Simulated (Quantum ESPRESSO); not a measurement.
# PbS (P-6m2) in Quantum ESPRESSO: a series of runs

Runs on PbS. Level: LDA. Tasks: single point, equation of state.

Everything below comes from runs of Quantum ESPRESSO 7.5. Logs are shortened: lines on timing, memory, paths and dates and some standing lists are left out, and cuts for length are marked.

## Step 1: The structure

Symmetry: P-6m2, No. 187, hexagonal system. Conventional cell: a = 4.090 Å, b = 4.090 Å, c = 3.788 Å, α = 90.00°, β = 90.00°, γ = 120.00°. Pb (site symmetry -6m2) has 6 S at 3.03 Å as nearest neighbours. S (site symmetry -6m2) has 6 Pb at 3.03 Å as nearest neighbours.

Measurements of this composition are mostly on another form, of space group No. 225.

## Step 2: Single point, LDA, 25.79 Å³/atom

File pw.in:

```
&CONTROL
  calculation = 'scf'
  prefix = 'pwscf'
  outdir = './tmp'
  pseudo_dir = './pseudo'
  tstress = .true.
  disk_io = 'nowf'
/
&SYSTEM
  ibrav = 0
  nat = 2
  ntyp = 2
  ecutwfc = 45
  ecutrho = 360
  nbnd = 16
  occupations = 'smearing'
  smearing = 'fd'
  degauss = 0.00367493
/
&ELECTRONS
  conv_thr = 4d-10
  electron_maxstep = 120
  mixing_beta = 0.5
/
ATOMIC_SPECIES
Pb   207.2000 pb_lda_v1.uspp.F.UPF
S     32.0600 s_lda_v1.4.uspp.F.UPF
CELL_PARAMETERS angstrom
   4.0062110427    0.0000000000    0.0000000000
  -2.0031055213    3.4694805360    0.0000000000
   0.0000000000    0.0000000000    3.7108357707
ATOMIC_POSITIONS crystal
Pb     0.0000000000    0.0000000000    0.0000000000
S      0.6666666667    0.3333333333    0.5000000000
K_POINTS automatic
8 8 7 0 0 0
```

Potentials or basis: GBRV 1.5 LDA.

On the command line:

```
$ OMP_NUM_THREADS=1 mpirun -n 2 pw.x -nk 2 -in pw.in > pw.out
```

pw.out:

```text
This program is part of the open-source Quantum ESPRESSO suite
     for quantum simulation of materials; please cite
[... 13 lines left out ...]
     --------------------
     sticks:   dense  smooth     PW     G-vecs:    dense   smooth      PW
     Sum        1417     703    211                40075    14075    2339

     Using Slab Decomposition

     bravais-lattice index     =            0
     lattice parameter (alat)  =       7.5706  a.u.
     unit-cell volume          =     348.0700 (a.u.)^3
     number of atoms/cell      =            2
     number of atomic types    =            2
     number of electrons       =        20.00
     number of Kohn-Sham states=           16
     kinetic-energy cutoff     =      45.0000  Ry
     charge density cutoff     =     360.0000  Ry
     scf convergence threshold =      4.0E-10
     mixing beta               =       0.5000
     number of iterations used =            8  plain     mixing
     Exchange-correlation=  SLA  PZ   NOGX NOGC
                           (   1   1   0   0   0   0   0)

     celldm(1)=   7.570642  celldm(2)=   0.000000  celldm(3)=   0.000000
     celldm(4)=   0.000000  celldm(5)=   0.000000  celldm(6)=   0.000000

     crystal axes: (cart. coord. in units of alat)
               a(1) = (   1.000000   0.000000   0.000000 )
               a(2) = (  -0.500000   0.866025   0.000000 )
               a(3) = (   0.000000   0.000000   0.926271 )

     reciprocal axes: (cart. coord. in units 2 pi/alat)
               b(1) = (  1.000000  0.577350 -0.000000 )
               b(2) = (  0.000000  1.154701  0.000000 )
               b(3) = (  0.000000 -0.000000  1.079598 )

     PseudoPot. # 1 for Pb read from file:
     pb_lda_v1.uspp.F.UPF
     Pseudo is Ultrasoft + core correction, Zval = 14.0
     Generated by new atomic code, or converted to UPF format
     Using radial grid of  899 points,  6 beta functions with:
                l(1) =   0
                l(2) =   0
                l(3) =   1
                l(4) =   1
                l(5) =   2
                l(6) =   2
     Q(r) pseudized with  6 coefficients,  rinner =    1.000   1.000   1.000
                                                       1.000   1.000

     PseudoPot. # 2 for S  read from file:
     s_lda_v1.4.uspp.F.UPF
     Pseudo is Ultrasoft + core correction, Zval =  6.0
     Generated by new atomic code, or converted to UPF format
     Using radial grid of  907 points,  6 beta functions with:
                l(1) =   0
                l(2) =   0
                l(3) =   1
                l(4) =   1
                l(5) =   2
                l(6) =   2
     Q(r) pseudized with  8 coefficients,  rinner =    1.300   1.300   1.300
                                                       1.300   1.300

     atomic species   valence    mass     pseudopotential
     Pb               14.00   207.20000     Pb( 1.00)
     S                 6.00    32.06000     S ( 1.00)

     12 Sym. Ops. (no inversion) found

   Cartesian axes

     site n.     atom                  positions (alat units)
         1        Pb     tau(   1) = (   0.0000000   0.0000000   0.0000000  )
         2        S      tau(   2) = (   0.5000000   0.2886751   0.4631353  )

     number of k points=    40  Fermi-Dirac smearing, width (Ry)=  0.0037
                       cart. coord. in units 2pi/alat
        k(    1) = (   0.0000000   0.0000000   0.0000000), wk =   0.0044643
        k(    2) = (   0.0000000   0.0000000   0.1542283), wk =   0.0089286
        k(    3) = (   0.0000000   0.0000000   0.3084566), wk =   0.0089286
        k(    4) = (   0.0000000   0.0000000   0.4626849), wk =   0.0089286
        k(    5) = (   0.0000000   0.1443376   0.0000000), wk =   0.0267857
        k(    6) = (   0.0000000   0.1443376   0.1542283), wk =   0.0535714
[... 32 lines left out ...]
        k(   39) = (   0.2500000   0.5773503   0.3084566), wk =   0.0535714
        k(   40) = (   0.2500000   0.5773503   0.4626849), wk =   0.0535714

     Dense  grid:    40075 G-vectors     FFT dimensions: (  45,  45,  45)

     Smooth grid:    14075 G-vectors     FFT dimensions: (  36,  36,  30)

     Check: negative core charge=   -0.000002

     Initial potential from superposition of free atoms

     starting charge      19.9982, renormalised to      20.0000

     negative rho (up, down):  1.612E-02 0.000E+00
     Starting wfcs are   13 randomized atomic wfcs +    3 random wfcs

     Self-consistent Calculation

     iteration #  1     ecut=    45.00 Ry     beta= 0.50
     Davidson diagonalization with overlap
     ethr =  1.00E-02,  avg # of iterations =  5.3

     Threshold (ethr) on eigenvalues was too large:
     Diagonalizing with lowered threshold

     Davidson diagonalization with overlap
     ethr =  6.52E-04,  avg # of iterations =  1.2

     negative rho (up, down):  1.527E-02 0.000E+00

     total energy              =    -188.13919250 Ry
     estimated scf accuracy    <       0.12871420 Ry

     iteration #  2     ecut=    45.00 Ry     beta= 0.50
     Davidson diagonalization with overlap
     ethr =  6.44E-04,  avg # of iterations =  2.3

     negative rho (up, down):  1.551E-02 0.000E+00

     total energy              =    -188.17408579 Ry
     estimated scf accuracy    <       0.02800530 Ry

     iteration #  3     ecut=    45.00 Ry     beta= 0.50
     Davidson diagonalization with overlap
     ethr =  1.40E-04,  avg # of iterations =  2.3

     negative rho (up, down):  1.543E-02 0.000E+00

     total energy              =    -188.17943102 Ry
     estimated scf accuracy    <       0.00101721 Ry

     iteration #  4     ecut=    45.00 Ry     beta= 0.50
     Davidson diagonalization with overlap
     c_bands:  2 eigenvalues not converged
     c_bands:  1 eigenvalues not converged
     c_bands:  2 eigenvalues not converged
     c_bands:  2 eigenvalues not converged
     c_bands:  1 eigenvalues not converged
     c_bands:  1 eigenvalues not converged
     ethr =  5.09E-06,  avg # of iterations = 11.5
[... 40 lines left out ...]
     negative rho (up, down):  1.564E-02 0.000E+00

     total energy              =    -188.17965252 Ry
     estimated scf accuracy    <          5.5E-09 Ry

     iteration #  8     ecut=    45.00 Ry     beta= 0.50
     Davidson diagonalization with overlap
     ethr =  2.76E-11,  avg # of iterations =  6.5

     negative rho (up, down):  1.564E-02 0.000E+00

     total energy              =    -188.17965253 Ry
     estimated scf accuracy    <          1.3E-09 Ry

     iteration #  9     ecut=    45.00 Ry     beta= 0.50
     Davidson diagonalization with overlap
     ethr =  6.37E-12,  avg # of iterations =  2.1

     negative rho (up, down):  1.564E-02 0.000E+00

     End of self-consistent calculation

          k = 0.0000 0.0000 0.0000 (  1731 PWs)   bands (ev):

    -8.4177  -8.3723  -8.3723  -8.2655  -8.2655  -5.1861   2.0269   6.0293
     6.5698   6.5698  11.8037  11.8037  13.4474  15.1769  15.3631  15.8115

          k = 0.0000 0.0000 0.1542 (  1755 PWs)   bands (ev):

    -8.3891  -8.3702  -8.3702  -8.2768  -8.2768  -5.0173   1.4476   6.3421
     6.6780   6.6780  11.9083  11.9083  13.1091  15.2859  15.5605  15.8422

          k = 0.0000 0.0000 0.3085 (  1743 PWs)   bands (ev):

    -8.3653  -8.3653  -8.3255  -8.3020  -8.3020  -4.5497   0.2410   6.9376
     6.9376   7.0831  11.4471  12.1421  12.1421  15.7415  16.2605  16.6918

          k = 0.0000 0.0000 0.4627 (  1749 PWs)   bands (ev):

    -8.3611  -8.3611  -8.3223  -8.3223  -8.2753  -4.0028  -0.7906   7.1666
     7.1666   8.1242   9.7187  12.3009  12.3009  15.7601  16.4104  16.4104

          k = 0.0000 0.1443 0.0000 (  1750 PWs)   bands (ev):

    -8.4126  -8.3778  -8.3604  -8.2719  -8.2669  -5.0480   1.7002   6.1610
     6.3615   6.6148  11.1542  12.1683  13.7170  14.6438  15.7532  16.6068

          k = 0.0000 0.1443 0.1542 (  1766 PWs)   bands (ev):

    -8.3850  -8.3738  -8.3585  -8.2856  -8.2784  -4.8807   1.2954   5.7460
     6.4901   7.2614  11.2123  12.1829  13.1377  14.9000  15.7553  16.7303
[... 31 lines left out ...]
          k = 0.0000 0.4330 0.0000 (  1784 PWs)   bands (ev):

    -8.4199  -8.3725  -8.3024  -8.3022  -8.2734  -4.1671   0.0263   5.5751
     6.5362   6.9262  10.3070  12.6965  13.6492  13.9441  15.7666  18.0238

          k = 0.0000 0.4330 0.1542 (  1781 PWs)   bands (ev):

    -8.4128  -8.3480  -8.3225  -8.3014  -8.2855  -4.0256   0.1357   5.3562
     5.7630   7.5047   9.7218  12.8107  13.0584  14.7679  15.7658  18.0780

          k = 0.0000 0.4330 0.3085 (  1780 PWs)   bands (ev):

    -8.4079  -8.3689  -8.3146  -8.2973  -8.2794  -3.6640   0.3500   4.2493
     6.2635   6.6062   9.7526  11.8082  12.8087  15.6599  15.7848  17.6547

          k = 0.0000 0.4330 0.4627 (  1768 PWs)   bands (ev):

    -8.4263  -8.3804  -8.3362  -8.2956  -8.2262  -3.3078   0.4021   4.0844
     5.1525   6.8060  10.6392  10.7749  11.8225  15.7656  16.0141  18.5725

          k = 0.0000-0.5774 0.0000 (  1778 PWs)   bands (ev):

    -8.4261  -8.3668  -8.3086  -8.2900  -8.2747  -3.8987  -0.3896   5.4408
     6.4746   7.1264  10.3603  12.3234  13.6314  13.8854  15.7675  19.3797

          k = 0.0000-0.5774 0.1542 (  1784 PWs)   bands (ev):

    -8.4200  -8.3444  -8.3269  -8.2907  -8.2857  -3.7727  -0.2117   5.4339
     5.6368   7.4128   9.4609  12.8769  13.1448  14.6661  15.7657  18.0693

          k = 0.0000-0.5774 0.3085 (  1786 PWs)   bands (ev):

    -8.4185  -8.3763  -8.3163  -8.2860  -8.2714  -3.4603   0.2636   4.2089
     6.1134   6.1639   9.5879  11.7209  12.8779  15.7631  16.1450  17.6314

          k = 0.0000-0.5774 0.4627 (  1774 PWs)   bands (ev):

    -8.4425  -8.3846  -8.3385  -8.2842  -8.2175  -3.1686   0.7515   3.7308
     4.5137   6.7493  10.5223  10.5874  11.7512  15.7679  16.6825  19.0329

          k = 0.1250 0.2165 0.0000 (  1762 PWs)   bands (ev):

    -8.4039  -8.3858  -8.3412  -8.2821  -8.2698  -4.7861   1.1499   5.8428
     6.4030   6.8607  10.6398  12.6110  13.8993  14.1121  15.7637  17.4647

          k = 0.1250 0.2165 0.1542 (  1761 PWs)   bands (ev):

    -8.3829  -8.3760  -8.3381  -8.2990  -8.2817  -4.6234   0.9748   5.4829
     6.0061   7.6961  10.7135  12.0345  13.3493  14.7583  15.7645  17.1038

          k = 0.1250 0.2165 0.3085 (  1766 PWs)   bands (ev):

    -8.3765  -8.3409  -8.3366  -8.3086  -8.3025  -4.1845   0.3724   5.0462
     6.4285   7.8215  10.7391  11.2560  12.7494  15.5086  15.7692  16.8808

          k = 0.1250 0.2165 0.4627 (  1773 PWs)   bands (ev):

    -8.3737  -8.3628  -8.3354  -8.3296  -8.2530  -3.7002  -0.3396   5.3572
     6.8305   7.0661  10.7790  10.9064  12.5797  15.1669  15.7608  16.9379

          k = 0.1250 0.3608 0.0000 (  1780 PWs)   bands (ev):

    -8.4039  -8.3823  -8.3169  -8.2959  -8.2745  -4.3345   0.3447   5.1528
     6.7940   7.1880  10.3441  12.9977  13.0414  14.3748  15.7660  17.2676

          k = 0.1250 0.3608 0.1542 (  1785 PWs)   bands (ev):
[... 54 lines left out ...]
          k = 0.2500 0.5774 0.0000 (  1790 PWs)   bands (ev):

    -8.3870  -8.3705  -8.3180  -8.3025  -8.2863  -3.7204  -0.4688   3.9832
     7.2645   8.3942  10.2857  12.1358  12.2301  15.6836  15.7747  17.4090

          k = 0.2500 0.5774 0.1542 (  1769 PWs)   bands (ev):

    -8.3845  -8.3450  -8.3231  -8.3133  -8.3005  -3.6056  -0.2741   4.2055
     6.2115   7.7171  10.7470  11.7121  12.4675  15.5864  15.7695  17.4157

          k = 0.2500 0.5774 0.3085 (  1774 PWs)   bands (ev):

    -8.4039  -8.3470  -8.3327  -8.3118  -8.2741  -3.3269   0.2794   4.6278
     5.0430   5.9610   9.6654  12.1238  13.2875  15.7628  15.8049  18.5445

          k = 0.2500 0.5774 0.4627 (  1775 PWs)   bands (ev):

    -8.4354  -8.3588  -8.3472  -8.3095  -8.2192  -3.0760   0.9679   3.9844
     4.4062   5.7850   8.2442  12.4295  14.0924  15.7654  15.9838  19.0686

     the Fermi energy is     8.2437 ev

!    total energy              =    -188.17965253 Ry
     estimated scf accuracy    <          9.9E-11 Ry
     smearing contrib. (-TS)   =      -0.00017530 Ry
     internal energy E=F+TS    =    -188.17947723 Ry

     The total energy is F=E-TS. E is the sum of the following terms:
     one-electron contribution =     -37.42503378 Ry
     hartree contribution      =      31.79119533 Ry
     xc contribution           =     -71.50509829 Ry
     ewald contribution        =    -111.04054048 Ry

     convergence has been achieved in   9 iterations

     Computing stress (Cartesian axis) and pressure

     negative rho (up, down):  1.564E-02 0.000E+00
          total   stress  (Ry/bohr**3)                   (kbar)     P=      -16.64
  -0.00012707   0.00000000   0.00000000          -18.69        0.00        0.00
   0.00000000  -0.00012707   0.00000000            0.00      -18.69        0.00
  -0.00000000   0.00000000  -0.00008529           -0.00        0.00      -12.55

=------------------------------------------------------------------------------=
   JOB DONE.
=------------------------------------------------------------------------------=
```

It took 13 s on 2 MPI ranks of Arm Neoverse V2, shared host; peak memory 0.26 GiB.

What came out:

| Item | Value |
| --- | --- |
| Free energy | -2560.3146 eV |
| Pressure | -1.7 GPa |
| Band gap on the k mesh | none (metal or under the smearing width) |

## Step 3: Single point, LDA, 26.34 Å³/atom

pw.in, as its differences from that of step 2:

```diff
@@ -28,5 +28,5 @@
 CELL_PARAMETERS angstrom
-   4.0062110427    0.0000000000    0.0000000000
-  -2.0031055213    3.4694805360    0.0000000000
-   0.0000000000    0.0000000000    3.7108357707
+   4.0344247261    0.0000000000    0.0000000000
+  -2.0172123630    3.4939143025    0.0000000000
+   0.0000000000    0.0000000000    3.7369692780
 ATOMIC_POSITIONS crystal
```

Potentials or basis: GBRV 1.5 LDA.

On the command line:

```
$ OMP_NUM_THREADS=1 mpirun -n 2 pw.x -nk 2 -in pw.in > pw.out
```

It took 13 s on 2 MPI ranks of Arm Neoverse V2, shared host; peak memory 0.26 GiB.

The run converged. Its results:

```
Free energy            : -2560.2997 eV
Pressure               : -2.8 GPa
Band gap on the k mesh : none (metal or under the smearing width)
```

## Step 4: Single point, LDA, 26.89 Å³/atom

pw.in, as its differences from that of step 3:

```diff
@@ -28,5 +28,5 @@
 CELL_PARAMETERS angstrom
-   4.0344247261    0.0000000000    0.0000000000
-  -2.0172123630    3.4939143025    0.0000000000
-   0.0000000000    0.0000000000    3.7369692780
+   4.0622492242    0.0000000000    0.0000000000
+  -2.0311246120    3.5180110247    0.0000000000
+   0.0000000000    0.0000000000    3.7627422943
 ATOMIC_POSITIONS crystal
```

On the command line:

```
$ OMP_NUM_THREADS=1 mpirun -n 2 pw.x -nk 2 -in pw.in > pw.out
```

Wall time 13 s (2 MPI ranks of Arm Neoverse V2, shared host); peak memory 0.26 GiB.

It converged, with:

```yaml
Free_energy: -2560.2781 eV
Pressure: -3.7 GPa
Band_gap_on_the_k_mesh: none (metal or under the smearing width)
```

## Step 5: Single point, LDA, 27.44 Å³/atom

pw.in, as its differences from that of step 4:

```diff
@@ -28,5 +28,5 @@
 CELL_PARAMETERS angstrom
-   4.0622492242    0.0000000000    0.0000000000
-  -2.0311246120    3.5180110247    0.0000000000
-   0.0000000000    0.0000000000    3.7627422943
+   4.0896976867    0.0000000000    0.0000000000
+  -2.0448488433    3.5417820905    0.0000000000
+   0.0000000000    0.0000000000    3.7881670000
 ATOMIC_POSITIONS crystal
```

On the command line:

```
$ OMP_NUM_THREADS=1 mpirun -n 2 pw.x -nk 2 -in pw.in > pw.out
```

Wall time 13 s (2 MPI ranks of Arm Neoverse V2, shared host); peak memory 0.26 GiB.

Results (log left out):

* Free energy: -2560.2503 eV
* Pressure: -4.5 GPa
* Band gap on the k mesh: 0.10 eV, indirect (least direct gap 1.56 eV)

Caveat: spin-orbit coupling is left out, which as a rule narrows the gap of such compounds by several tenths of an eV; an odd mesh through Γ misses points on the zone boundary, where band edges often lie.

## Step 6: Single point, LDA, 27.98 Å³/atom

pw.in, as its differences from that of step 5:

```diff
@@ -28,5 +28,5 @@
 CELL_PARAMETERS angstrom
-   4.0896976867    0.0000000000    0.0000000000
-  -2.0448488433    3.5417820905    0.0000000000
-   0.0000000000    0.0000000000    3.7881670000
+   4.1167825667    0.0000000000    0.0000000000
+  -2.0583912833    3.5652382846    0.0000000000
+   0.0000000000    0.0000000000    3.8132549298
 ATOMIC_POSITIONS crystal
```

Potentials or basis: GBRV 1.5 LDA.

On the command line:

```
$ OMP_NUM_THREADS=1 mpirun -n 2 pw.x -nk 2 -in pw.in > pw.out
```

Wall time 12 s (2 MPI ranks of Arm Neoverse V2, shared host); peak memory 0.26 GiB.

It converged, with:

```yaml
Free_energy: -2560.2171 eV
Pressure: -5.3 GPa
Band_gap_on_the_k_mesh: 0.18 eV, indirect (least direct gap 1.55 eV)
```

Caveat: spin-orbit coupling is left out, which as a rule narrows the gap of such compounds by several tenths of an eV; an odd mesh through Γ misses points on the zone boundary, where band edges often lie.

## Step 7: Single point, LDA, 28.53 Å³/atom

pw.in, as its differences from that of step 6:

```diff
@@ -28,5 +28,5 @@
 CELL_PARAMETERS angstrom
-   4.1167825667    0.0000000000    0.0000000000
-  -2.0583912833    3.5652382846    0.0000000000
-   0.0000000000    0.0000000000    3.8132549298
+   4.1435156701    0.0000000000    0.0000000000
+  -2.0717578350    3.5883898313    0.0000000000
+   0.0000000000    0.0000000000    3.8380170193
 ATOMIC_POSITIONS crystal
```

On the command line:

```
$ OMP_NUM_THREADS=1 mpirun -n 2 pw.x -nk 2 -in pw.in > pw.out
```

Wall time 14 s (2 MPI ranks of Arm Neoverse V2, shared host); peak memory 0.28 GiB.

Results (log left out):

- Free energy: -2560.1787 eV
- Pressure: -6.0 GPa
- Band gap on the k mesh: 0.25 eV, indirect (least direct gap 1.54 eV)

Caveat: spin-orbit coupling is left out, which as a rule narrows the gap of such compounds by several tenths of an eV; an odd mesh through Γ misses points on the zone boundary, where band edges often lie.

## Step 8: Single point, LDA, 29.08 Å³/atom

pw.in, as its differences from that of step 7:

```diff
@@ -28,5 +28,5 @@
 CELL_PARAMETERS angstrom
-   4.1435156701    0.0000000000    0.0000000000
-  -2.0717578350    3.5883898313    0.0000000000
-   0.0000000000    0.0000000000    3.8380170193
+   4.1699082012    0.0000000000    0.0000000000
+  -2.0849541005    3.6112464337    0.0000000000
+   0.0000000000    0.0000000000    3.8624636467
 ATOMIC_POSITIONS crystal
```

On the command line:

```
$ OMP_NUM_THREADS=1 mpirun -n 2 pw.x -nk 2 -in pw.in > pw.out
```

Run time: 16 s. Hardware: 2 MPI ranks of Arm Neoverse V2, shared host; peak memory 0.28 GiB.

It converged, with:

* Free energy: -2560.1358 eV
* Pressure: -6.6 GPa
* Band gap on the k mesh: 0.31 eV, indirect (least direct gap 1.53 eV)

Caveat: spin-orbit coupling is left out, which as a rule narrows the gap of such compounds by several tenths of an eV; an odd mesh through Γ misses points on the zone boundary, where band edges often lie.

## Step 9: Equation of state, LDA

Potentials or basis: GBRV 1.5 LDA.

No new run: the results of the series are fitted here.

Results:

| Item | Value |
| --- | --- |
| Equilibrium volume | 25.01 Å³/atom (rough: see the caveat) |
| Bulk modulus at fixed shape and positions | 57 GPa (rough) |

Energy against volume, from the lowest point:
| volume (Å³/atom) | energy (meV/atom) |
| --- | --- |
| 25.789 | 0.00 |
| 26.338 | 7.43 |
| 26.887 | 18.25 |
| 27.435 | 32.13 |
| 27.984 | 48.76 |
| 28.533 | 67.93 |
| 29.082 | 89.38 |

Caveat: the minimum lies near or beyond the end of the volumes run; the cell was scaled at fixed shape and fractional positions, which overstates the stiffness of a crystal with free parameters, most of all of layers and chains.
